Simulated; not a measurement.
**CuCl: stress in a strained cell**

Aim: deform CuCl (zz strain of +3 %) and compute stress, forces and field gradients with LAPW, PAW and all-electron datasets made for the crystal.

Computed with an electronic-structure code (DFT PBE, scalar-relativistic, unless a step's input says otherwise).

## 1. Starting point

The structure is hexagonal, space group P6_3mc (No. 186). The conventional cell has a = 3.910 Å, b = 3.910 Å, c = 6.420 Å, α = 90.00°, β = 90.00°, γ = 120.00°. Cu (site symmetry 3m) is surrounded by 4 Cl at 2.38 to 2.47 Å. Cl (site symmetry 3m) has 4 Cu at 2.38 to 2.47 Å as nearest neighbours.

As a file:

```xyz
4
Lattice="3.9100 0.0000 0.0000 -1.9550 3.3862 0.0000 0.0000 0.0000 6.4200" Properties=species:S:1:pos:R:3 pbc="T T T"
Cu    0.0000    2.2574    0.0000
Cu    1.9550    1.1287    3.2100
Cl    0.0000    2.2574    2.4717
Cl    1.9550    1.1287    5.6817
```

Atoms are numbered in the order of the input: Cu1, Cu2, Cl3, Cl4.

## 2. The deformed structure

Space group P6_3mc before, P6_3mc after.

## 3. LAPW, all electrons

Input file input.yaml:

```yaml
crystal:
  lattice:
    - [3.9100002906, 0.0, 0.0]
    - [-1.9550001453, 3.3861595805, 0.0]
    - [0.0, 0.0, 6.6126]
  atoms:
    - { symbol: Cu, position: [0.3333333333, 0.6666666667, 0.0] }
    - { symbol: Cu, position: [0.6666666667, 0.3333333333, 0.5] }
    - { symbol: Cl, position: [0.3333333333, 0.6666666667, 0.385] }
    - { symbol: Cl, position: [0.6666666667, 0.3333333333, 0.885] }
kpoints:
  mp_grid: { grid: [12, 12, 7] }
  band_path:
    path:
      - [0.0, 0.0, 0.0]
      - [0.5, 0.0, 0.0]
      - [0.3333333333, 0.3333333333, 0.0]
      - [0.0, 0.0, 0.0]
      - [0.0, 0.0, 0.5]
      - [0.5, 0.0, 0.5]
      - [0.3333333333, 0.3333333333, 0.5]
      - [0.0, 0.0, 0.5]
      - [0.5, 0.0, 0.5]
    npoints: 5
scf:
  occupations: { method: fermi_dirac, width: 0.03 }
hamiltonian:
  xc: pbe
  pseudopotentials: { kind: all_electron, lapw: { basis_error: 0.001 } }
output:
  forces: true
  stress: true
  eigenvalues: true
```

The run is started by

```console
$ dft run input.yaml --threads 1 --pin off --max-ram 6144MiB --backend cpu --events-out ev --progress --plain --runs-dir out
```

Log:

```text
LAPW: plane waves up to 8.508 Å⁻¹, error target 1.0e-3 eV per atom; small_component_spin mean_spin; Cl in spheres of 1.068 Å, 15 of its electrons in bands, Dirac shells []; Cu in spheres of 1.314 Å, 19 of its electrons in bands, Dirac shells []
Engine: dft
Pseudopotentials: kind: all_electron
Pseudopotential: Cu, LAPW, valence charge 19, Koelling and Harmon's equation, gaussian nucleus
Pseudopotential: Cl, LAPW, valence charge 15, Koelling and Harmon's equation, gaussian nucleus
Functional definition: PBE
  parameter kappa = 0.804
  parameter beta = 0.06672455060314922
  exchange = pbe_x(kappa = kappa, mu = beta*pi^2/3)
  correlation = pbe_c(beta = beta)
Crystal: 4 atoms, lattice volume = 87.550 Å³
Basis set: ecut = 275.7685765280963 eV, 905 PW (Γ), exchange–correlation at level 2
Bands: 41, of which v1, the nominal top of the filled ones, is band 34 counted from 1 (33 counted from 0)
Symmetry: 12 space group operations
Space group: P63mc (ITA 186), of the structure as read, at distance tolerance 4.4e-5 Å
k-points: 76 of 1008 (time reversal used)
Non-local potential: Cu, projectors of the file, none
Non-local potential: Cl, projectors of the file, none
Initial density: superposition of atomic densities (chi_scale 0.1, normalization cell, long waves kept (reshape's long-wave potential 0.00 eV rms))
Initial wavefunctions: plane waves of lowest kinetic energy (no species holds an atomic orbital)
Functional: x = pbe(κ = 0.804, μ = 0.2195149727645171), c = pbe(β = 0.06672455060314922)
iter 1 solved again at ethr=1.05e-3 eV; its pass at ethr=1.00e-1 eV (dr2=7.16e-1 eV) is discarded
SCF iter   1: F=—  HF=-115186.450257 eV  |F-HF|=—  |Δ(HF+E_count)|=         —  Δρ=2.25e-2  dr2=7.19e-1  ethr=1.05e-3  ⟨swp⟩=2.0  Hψ=21191  notcnv=0
preconditioner: auto → Resta (q_TF=auto, 2.616 Å⁻¹)  ε∞=7.6  [insulator: Δε(μ)=0.120 eV  Ē_g=9.246 eV  σ=0.030 eV  W_gap=0.62  n_scr=22 (ndim 8)  ℏωp=23.8 eV  f_vac=0.208  D(μ)=0.20/eV (n_scr^D=0)  ε∞_Penn≈7.6]
SCF iter   2: F=—  HF=-115186.484874 eV  |F-HF|=—  |Δ(HF+E_count)|=   3.46e-2  Δρ=9.52e-3  dr2=1.18e-1  ethr=1.05e-3  ⟨swp⟩=3.0  Hψ=10480  notcnv=0
SCF iter   3: F=—  HF=-115186.075773 eV  |F-HF|=—  |Δ(HF+E_count)|=   4.09e-1  Δρ=9.53e-3  dr2=1.29e-1  ethr=1.73e-4  ⟨swp⟩=3.0  Hψ=10283  notcnv=0
SCF iter   4: F=—  HF=-115186.052398 eV  |F-HF|=—  |Δ(HF+E_count)|=         —  Δρ=4.04e-3  dr2=2.39e-2  ethr=1.73e-4  ⟨swp⟩=2.0  Hψ=9500  notcnv=0
the basis was enlarged: its passes take 448.4 KiB over the memory plan, 1 of 1 planned eigensolver slots
iter 5 solved again at ethr=1.78e-6 eV; its pass at ethr=3.52e-5 eV (dr2=1.21e-3 eV) is discarded
SCF iter   5: F=—  HF=-115186.056365 eV  |F-HF|=—  |Δ(HF+E_count)|=   3.97e-3  Δρ=1.00e-3  dr2=1.21e-3  ethr=1.78e-6  ⟨swp⟩=2.0  Hψ=15886  notcnv=0
SCF iter   6: F=—  HF=-115186.056708 eV  |F-HF|=—  |Δ(HF+E_count)|=   3.43e-4  Δρ=3.17e-4  dr2=1.65e-4  ethr=1.78e-6  ⟨swp⟩=3.0  Hψ=9660  notcnv=0
SCF iter   7: F=—  HF=-115186.057092 eV  |F-HF|=—  |Δ(HF+E_count)|=   3.84e-4  Δρ=8.10e-5  dr2=7.92e-6  ethr=2.43e-7  ⟨swp⟩=3.0  Hψ=10215  notcnv=0
SCF iter   8: F=—  HF=-115186.057116 eV  |F-HF|=—  |Δ(HF+E_count)|=   2.45e-5  Δρ=3.13e-5  dr2=1.34e-6  ethr=1.17e-8  ⟨swp⟩=3.0  Hψ=10214  notcnv=0
SCF iter   9: F=—  HF=-115186.057119 eV  |F-HF|=—  |Δ(HF+E_count)|=   2.56e-6  Δρ=1.16e-5  dr2=2.11e-7  ethr=1.97e-9  ⟨swp⟩=3.0  Hψ=9797  notcnv=0
SCF iter  10: F=-115186.057119 eV  HF=-115186.057119 eV  |F-HF|=1.08e-8  |Δ(HF+E_count)|=   1.89e-9  Δρ=2.51e-6  dr2=8.90e-9  ethr=3.10e-10  ⟨swp⟩=3.0  Hψ=9997  notcnv=0
SCF 1 converged in 10 iterations: F = -115186.057119 eV  dr2 = 8.90e-9
NSCF: frozen V_eff on 41 k-points
SCF converged after 10 iterations
Free energy (F): -115186.057119 eV
Harris-Foulkes:  -115186.057119 eV  (|F-HF|=1.08e-8)
Internal energy: -115186.057115 eV  (E = F + TS)
E sigma→0 (E₀):  -115186.057117 eV
Entropy (-TS):   -0.000004 eV (-0.001 meV/atom)
Fermi energy:    6.705571 eV
--- Per-component energies (eV) ---
  E_band       = -4195.346649
  E_kinetic    = 116857.621593
  E_xc         = -5216.844958
  E_electrostatic = -226826.833750  (all electrons and nuclei)
  E_smearing   = -0.000004  (= −TS)
  E_closure    = 0.000000  (closes the sum)
  E_atoms      = -115173.518009  (free atoms, spherical and without spin; not in F)
  Σ components = -115186.057119   (vs F -115186.057119, Δ=0.00e0)
  Basis errors (estimates in eV, not in F): energy 4.6e-4 per atom: plane waves 4.1e-4 (2.5e-4 summed), levels above the bands 1.6e-101, relativity 1.3e-7, radial functions 4.5e-5, core shells 1.8e-11; eigenvalues (radial functions only) 1.4e-6; not estimated: angular momenta, meshes, grids; target (lapw.basis_error) 1.0e-3; muffin-tin radii Cl 1.068 Å, Cu 1.314 Å
--- Forces (eV/Å), atoms counted from 1 ---
  atom   1  Cu     0.00000000     0.00000000     0.01171175
  atom   2  Cu     0.00000000    -0.00000000     0.01171175
  atom   3  Cl     0.00000000     0.00000000    -0.01170878
  atom   4  Cl     0.00000000    -0.00000000    -0.01170878
  max |Σ_I F_I| component: 5.93e-6 eV/Å
--- Stress (GPa, compression-positive) ---
       -2.734949       0.000000       0.000000
        0.000000      -2.734949      -0.000000
        0.000000      -0.000000      -4.030206
  P = ⅓ Tr σ = -3.1667 GPa (-31.667 kbar)
--- Band table (eV; the first three rows and the last of 76) ---
  k-point 0: bands = ["-240.9985", "-240.9985", "-179.9229", "-179.9229", "-179.9229", "-179.9229", "-179.9149", "-179.9149", "-104.3937", "-104.3937", "-61.8259", "-61.8257", "-61.8253", "-61.8253", "-61.8253", "-61.8253", "-10.1515", "-9.8454", "0.4507", "1.7869", "1.7869", "1.8274", "1.8274", "2.0039", "5.1420", "5.1420", "5.2908", "5.2908", "5.3662", "6.1005", "6.1005", "6.2019", "6.4684", "6.4684", "6.8731", "9.0143", "12.6035", "12.9805", "13.1685", "13.1685", "14.0046"]
  k-point 1: bands = ["-240.9985", "-240.9985", "-179.9229", "-179.9229", "-179.9229", "-179.9229", "-179.9149", "-179.9149", "-104.3937", "-104.3937", "-61.8259", "-61.8257", "-61.8253", "-61.8253", "-61.8253", "-61.8253", "-10.1371", "-9.8614", "0.5114", "1.7885", "1.7885", "1.8250", "1.8250", "1.8998", "5.1508", "5.1508", "5.2854", "5.2854", "5.4018", "6.1075", "6.1164", "6.1164", "6.4484", "6.4484", "7.0991", "8.9879", "12.4694", "12.8028", "13.1824", "13.1824", "13.9255"]
  k-point 2: bands = ["-240.9985", "-240.9985", "-179.9229", "-179.9229", "-179.9229", "-179.9229", "-179.9149", "-179.9149", "-104.3937", "-104.3937", "-61.8259", "-61.8257", "-61.8253", "-61.8253", "-61.8253", "-61.8253", "-10.0964", "-9.9057", "0.6871", "1.6321", "1.7933", "1.7933", "1.8186", "1.8186", "5.1750", "5.1750", "5.2689", "5.2689", "5.5000", "5.9518", "6.1627", "6.1627", "6.3931", "6.3931", "7.5889", "8.8768", "12.1872", "12.4208", "13.2353", "13.2353", "13.7353"]
  k-point 75: bands = ["-240.9985", "-240.9985", "-179.9229", "-179.9229", "-179.9229", "-179.9229", "-179.9149", "-179.9149", "-104.3937", "-104.3937", "-61.8258", "-61.8258", "-61.8255", "-61.8255", "-61.8255", "-61.8255", "-9.7116", "-9.7116", "0.6154", "0.6154", "1.1183", "1.1971", "1.9539", "1.9539", "5.0386", "5.0672", "5.2739", "5.2739", "5.4576", "5.4576", "5.4710", "5.5018", "5.7429", "5.7429", "10.4934", "10.4934", "11.9165", "12.3195", "12.3728", "12.3728", "15.5269"]
```

Run time: 2.7 min. Hardware: 1 thread of Arm Neoverse V1, shared host; peak memory 0.58 GiB.

This run gives: pressure -3.17 GPa; gap 0.40 eV, direct at Γ; largest force 0.012 eV/Å.

## 4. Frozen-core PAW

Input file input.yaml:

```yaml
crystal:
  lattice:
    - [3.9100002906, 0.0, 0.0]
    - [-1.9550001453, 3.3861595805, 0.0]
    - [0.0, 0.0, 6.6126]
  atoms:
    - { symbol: Cu, position: [0.3333333333, 0.6666666667, 0.0] }
    - { symbol: Cu, position: [0.6666666667, 0.3333333333, 0.5] }
    - { symbol: Cl, position: [0.3333333333, 0.6666666667, 0.385] }
    - { symbol: Cl, position: [0.6666666667, 0.3333333333, 0.885] }
kpoints:
  mp_grid: { grid: [12, 12, 7] }
scf:
  occupations: { method: fermi_dirac, width: 0.03 }
hamiltonian:
  xc: pbe
  pseudopotentials: { kind: paw }
output:
  forces: true
  stress: true
  eigenvalues: true
  efg: { contact_densities: true }
  write_density: true
  write_potential: true
  elf: true
  volumetric_format: npy
```

The run is started by

```console
$ dft run input.yaml --threads 1 --pin off --max-ram 6144MiB --backend cpu --events-out ev --progress --plain --runs-dir out
```

Log:

```text
[... 1 set-up line as earlier in the session ...]
Pseudopotentials: kind: paw
Pseudopotential: Cu, paw, valence charge 19, recommended cutoff 420 eV (normal)
Pseudopotential: Cl, paw, valence charge 7, recommended cutoff 420 eV (normal)
[... 5 set-up lines as earlier in the session ...]
Crystal: 4 atoms, lattice volume = 87.550 Å³
Basis set: ecut = 420 eV, 1715 PW (Γ), exchange–correlation on 54×54×90 points (8 copies of the dense FFT grid, shifted against one another)
Bands: 32, of which v1, the nominal top of the filled ones, is band 26 counted from 1 (25 counted from 0)
[... 2 set-up lines as earlier in the session ...]
k-points: 76 of 1008 (time reversal used)
Non-local potential: Cu, projectors of the file, l = 0: 3, l = 1: 2, l = 2: 3, l = 3: 1
Non-local potential: Cl, projectors of the file, l = 0: 2, l = 1: 2, l = 2: 2
PAW form: soft (Blöchl's): semilocal exchange-correlation on the pseudo side does not see the compensation charge
PAW one-centre angular grid: Cu, 590 points (default); XC on 64 Gauss nodes
PAW one-centre angular grid: Cl, 110 points (default); XC on 64 Gauss nodes
Initial density: superposition of atomic densities (neutral atoms: chi_scale 0, normalization atom), corrected by the library's trained network
Initial wavefunctions: pseudopotential atomic-orbital guess
[... 1 set-up line as earlier in the session ...]
SCF iter   1: F=—  HF=-15410.752555 eV  |F-HF|=—  |Δ(HF+E_count)|=         —  Δρ=1.70e-3  dr2=1.54e-3  ethr=1.77e-3  ⟨swp⟩=6.3  Hψ=10404  notcnv=0  defer=3
preconditioner: auto → Resta (q_TF=auto, 2.501 Å⁻¹)  ε∞=7.7  [insulator: Δε(μ)=0.419 eV  Ē_g=9.185 eV  σ=0.030 eV  W_gap=1.00  n_scr=22 (ndim 8)  ℏωp=23.8 eV  f_vac=0.177  D(μ)=0.00/eV (n_scr^D=0)  ε∞_Penn≈7.7]
SCF iter   2: F=—  HF=-15410.753004 eV  |F-HF|=—  |Δ(HF+E_count)|=   4.49e-4  Δρ=1.02e-3  dr2=5.20e-4  ethr=2.97e-6  ⟨swp⟩=2.8  Hψ=5639  notcnv=0  defer=43
SCF iter   3: F=—  HF=-15410.752827 eV  |F-HF|=—  |Δ(HF+E_count)|=   1.78e-4  Δρ=4.48e-4  dr2=1.64e-4  ethr=1.00e-6  ⟨swp⟩=2.0  Hψ=4094  notcnv=0  defer=44
SCF iter   4: F=—  HF=-15410.752855 eV  |F-HF|=—  |Δ(HF+E_count)|=   2.82e-5  Δρ=1.30e-4  dr2=2.44e-5  ethr=3.15e-7  ⟨swp⟩=2.3  Hψ=3257  notcnv=0  defer=44
SCF iter   5: F=—  HF=-15410.752868 eV  |F-HF|=—  |Δ(HF+E_count)|=   1.32e-5  Δρ=6.14e-5  dr2=4.73e-6  ethr=4.69e-8  ⟨swp⟩=2.0  Hψ=3437  notcnv=0  defer=44
SCF iter   6: F=—  HF=-15410.752873 eV  |F-HF|=—  |Δ(HF+E_count)|=   4.55e-6  Δρ=1.66e-5  dr2=2.78e-7  ethr=9.10e-9  ⟨swp⟩=2.0  Hψ=3435  notcnv=0  defer=44
SCF iter   7: F=-15410.752873 eV  HF=-15410.752873 eV  |F-HF|=2.46e-8  |Δ(HF+E_count)|=   3.86e-7  Δρ=7.21e-6  dr2=4.19e-8  ethr=1.92e-10  ⟨swp⟩=11.8  Hψ=18073  notcnv=0
SCF 1 converged in 7 iterations: F = -15410.752873 eV  dr2 = 4.19e-8
SCF converged after 7 iterations
Free energy (F): -15410.752873 eV
Harris-Foulkes:  -15410.752873 eV  (|F-HF|=2.46e-8)
Internal energy: -15410.752869 eV  (E = F + TS)
E sigma→0 (E₀):  -15410.752871 eV
Entropy (-TS):   -0.000004 eV (-0.001 meV/atom)
Fermi energy:    6.408832 eV
--- Per-component energies (eV) ---
  E_band       = -1087.715933
  E_kinetic    = 921.322782
  E_local      = -12074.247508  (includes V_loc(G=0)·N_el)
  E_nonlocal   = 876.849672
  E_hartree    = 5308.116410
  E_xc         = -385.967568
  E_vxc        = -465.289855  (∫ρ·V_xc dr)
  E_paw        = -4679.545522  (= ΣΔE_a)
  E_vpaw       = -962.562781  (= ΣTr[D̂ρ^β])
  E_aug_tail   = 0.000755  (compensation charges beyond the density's cutoff)
  E_ewald      = -5377.281892
  E_smearing   = -0.000004  (= −TS)
  E_closure    = -0.000000  (closes the sum)
  Σ components = -15410.752873   (vs F -15410.752873, Δ=0.00e0)
--- Forces (eV/Å), atoms counted from 1 ---
  atom   1  Cu     0.00000000     0.00000000     0.01095163
  atom   2  Cu     0.00000000    -0.00000000     0.01095163
  atom   3  Cl     0.00000000    -0.00000000    -0.01090425
  atom   4  Cl     0.00000000     0.00000000    -0.01090425
  max |Σ_I F_I| component: 9.48e-5 eV/Å
--- Stress (GPa, compression-positive) ---
       -2.760040      -0.000000      -0.000000
        0.000000      -2.760040      -0.000000
        0.000000      -0.000000      -4.057945
  P = ⅓ Tr σ = -3.1927 GPa (-31.927 kbar)
--- PAW observables at the nuclei: V_zz in 10²¹ V/m², potentials from the cell's mean, atoms counted from 1 ---
  atom   1  Cu V_zz =    +1.515274   η = 0.0000   by run symmetry: allowed
            electrostatic potential = -3753.153285 V   contact ρ = 147532.817942 e/Å³
  atom   2  Cu V_zz =    +1.515274   η = 0.0000   by run symmetry: allowed
            electrostatic potential = -3753.153285 V   contact ρ = 147532.817942 e/Å³
  atom   3  Cl V_zz =    -1.030446   η = 0.0000   by run symmetry: allowed
            electrostatic potential = -1773.492885 V   contact ρ = 24095.208232 e/Å³
  atom   4  Cl V_zz =    -1.030446   η = 0.0000   by run symmetry: allowed
            electrostatic potential = -1773.492885 V   contact ρ = 24095.208232 e/Å³
--- Band table (eV; the first three rows and the last of 76) ---
  k-point 0: bands = ["-104.6894", "-104.6892", "-62.1211", "-62.1209", "-62.1209", "-62.1209", "-62.1209", "-62.1209", "-10.4487", "-10.1419", "0.1535", "1.4912", "1.4912", "1.5321", "1.5321", "1.7083", "4.8451", "4.8451", "4.9939", "4.9939", "5.0691", "5.8038", "5.8038", "5.9058", "6.1721", "6.1721", "6.5759", "8.7183", "12.3064", "12.6818", "12.8695", "12.8695"]
  k-point 1: bands = ["-104.6894", "-104.6893", "-62.1211", "-62.1209", "-62.1209", "-62.1209", "-62.1209", "-62.1209", "-10.4343", "-10.1579", "0.2143", "1.4929", "1.4929", "1.5297", "1.5297", "1.6040", "4.8539", "4.8539", "4.9885", "4.9885", "5.1046", "5.8111", "5.8198", "5.8198", "6.1521", "6.1521", "6.8022", "8.6919", "12.1723", "12.5043", "12.8835", "12.8835"]
  k-point 2: bands = ["-104.6894", "-104.6893", "-62.1211", "-62.1210", "-62.1209", "-62.1209", "-62.1209", "-62.1209", "-10.3934", "-10.2023", "0.3903", "1.3361", "1.4977", "1.4977", "1.5231", "1.5231", "4.8781", "4.8781", "4.9719", "4.9719", "5.2028", "5.6550", "5.8661", "5.8661", "6.0968", "6.0968", "7.2923", "8.5806", "11.8900", "12.1228", "12.9367", "12.9367"]
  k-point 75: bands = ["-104.6893", "-104.6893", "-62.1211", "-62.1211", "-62.1210", "-62.1210", "-62.1210", "-62.1210", "-10.0079", "-10.0079", "0.3191", "0.3191", "0.8218", "0.9007", "1.6577", "1.6577", "4.7415", "4.7700", "4.9769", "4.9769", "5.1604", "5.1604", "5.1742", "5.2051", "5.4459", "5.4459", "10.1948", "10.1948", "11.6203", "12.0235", "12.0770", "12.0770"]
```

It took 29 s on 1 thread of Arm Neoverse V1, shared host; peak memory 0.44 GiB.

Read from it: pressure -3.19 GPa; gap on the k mesh 0.40 eV; largest force 0.011 eV/Å; Vzz Cu1 1.52 (η = 0.00), Cl3 -1.03 (η = 0.00) (10²¹ V/m²).

Density in a lattice plane of the grid's cell (edges 3.91 and 6.61 Å, at 0.333 of the third edge), which holds Cu and Cl.

Ten even steps from ' ' (0.02 e/Å³) to '@' (58.39 e/Å³):
```
                            
                            
                            
                            
                            
                            
                            
                            
                ..----      
                --@@%%::    
                ..----      
                            
                            
                            
                            
                            
                            
                            
                            
                            
```
Columns run along the first of these edges and rows up along the second, over one cell in 14 and 20 even steps from the bottom left corner. Atoms in the plane (fractional): Cu at (0.67, 0.50), Cl at (0.67, 0.89).

ELF in the same plane.

Ten even steps from ' ' (0.01) to '@' (0.88):
```
::........==%%@@@@%%%%@@@@##
==......::++@@@@##--==%%@@%%
==..    ::**%%@@%%++**%%@@%%
--..    ..++%%@@@@@@@@@@@@##
..        ::++%%@@@@@@%%##==
            ..--======--::..
              ............  
            ....::::::......
....::::......::==**++--....
..--====::....::**@@@@==::..
::++****==::....==**++--....
==**####**--....::::::......
==**####**--..............::
--++****++--..  ........  ..
..------::..                
  ......                    
                            
  ........  ..::--==--::..  
............--++##%%%%##++::
..........::**%%@@@@@@@@%%==
```
Columns run along the first of these edges and rows up along the second, over one cell in 14 and 20 even steps from the bottom left corner. Atoms in the plane (fractional): Cu at (0.67, 0.50), Cl at (0.67, 0.89).

Both are smooth fields of the valence electrons: close to the nuclei they are not physical.

Outside the cores ELF peaks at 0.88 in the shell around Cl, 0.8 Å from Cl.

[end of part 1 of 2]
